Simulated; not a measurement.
Several inputs for Li2PtF6

Cell: a refined structure from the COD, atoms as given.

Space group P4_2/mnm (No. 136); a = 4.6427, c = 9.1234 Å.

| site | Wyckoff | site symmetry | x | y | z |
| --- | --- | --- | --- | --- | --- |
| Li | 4e | 2.mm | 0.5000 | 0.5000 | 0.1620 |
| Pt | 2a | m.mm | 0.0000 | 0.0000 | 0.0000 |
| F7 | 8j | ..m | 0.1939 | 0.1939 | 0.1599 |
| F15 | 4g | m.2m | 0.7042 | 0.2958 | 0.0000 |

One atom of each set is listed.

Reference run. Computed with an electronic-structure code: DFT, PBE, plane waves and PAW, scalar-relativistic, 420 eV cutoff, Γ-centred 5×5×3 k-points, Fermi–Dirac smearing 0.02 eV.

It gives V_zz (10²¹ V/m²) F15 21.6 (η 0.17), Pt -4.04 (η 0.25), among others. Each of these runs changes the input as listed (caps on SCF iterations aside):

A. hamiltonian.xc: pbe → lda+u
B. hamiltonian.hubbard: not typed → {sites: [{species: Pt, l: d, u_eff: 20.0}]}

Problem. How does each run end, and how far do the gradients move?

Solution. 

```json
{"run": "A", "F15 V_zz (η)": "–", "Pt V_zz (η)": "–", "largest change of a gradient tensor, all atoms": "–", "note": "refused: hamiltonian.xc: unknown variant `lda+u`"}
{"run": "B", "F15 V_zz (η)": "19.82 (0.17)", "Pt V_zz (η)": "-5.30 (0.82)", "largest change of a gradient tensor, all atoms": "3.31", "note": "converged"}
```

Run B moves a gradient tensor by up to 3.31, on Pt (V_zz from -4.04 to -5.30). Run A holds an unknown functional. Run B holds an enormous U, so its numbers aren't properties of the crystal.

On the reference run: The calculated pressure of 6 GPa (PBE) comes partly from the unrelaxed atoms: it is 3.1 GPa once they are relaxed in the same cell. The largest force is 0.6 eV/Å, so the atoms aren't at the calculated equilibrium and relaxing them would move these values. Spin–orbit coupling is left out, which by the program's warning shifts gradients at and beside heavy atoms such as Pt by some per cent, and by up to a factor of two.
